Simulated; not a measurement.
Runs of the program on Cu. Symmetry: Fm-3m, No. 225, cubic system. Conventional cell: a = 3.615 Å, b = 3.615 Å, c = 3.615 Å, α = 90.00°, β = 90.00°, γ = 90.00°. Cu (site symmetry m-3m) has 12 Cu at 2.56 Å as nearest neighbours.

| level | pressure (GPa) |
| --- | --- |
| LDA | -12.7 |
| r2SCAN | -5.0 |
| PBEsol | (a) |
| PBE | 1.6 |

Alike in all rows: task band structure; potentials or basis all-electron LAPW, scalar-relativistic; no spin polarisation; cell as given; k mesh 13 × 13 × 13; cutoff (eV) 295; smearing fermi-dirac 0.05 eV; basis error allowed 0.001 eV/atom.

Problem. Estimate the missing entries.

Solution. (a) -6.6.

Run times: 4 timed runs behind this took 4.5 to 5.9 s of wall time each, on one thread of Intel Xeon 6975P-C (Granite Rapids). The hosts were shared, so the times are rough. The program was a development build.
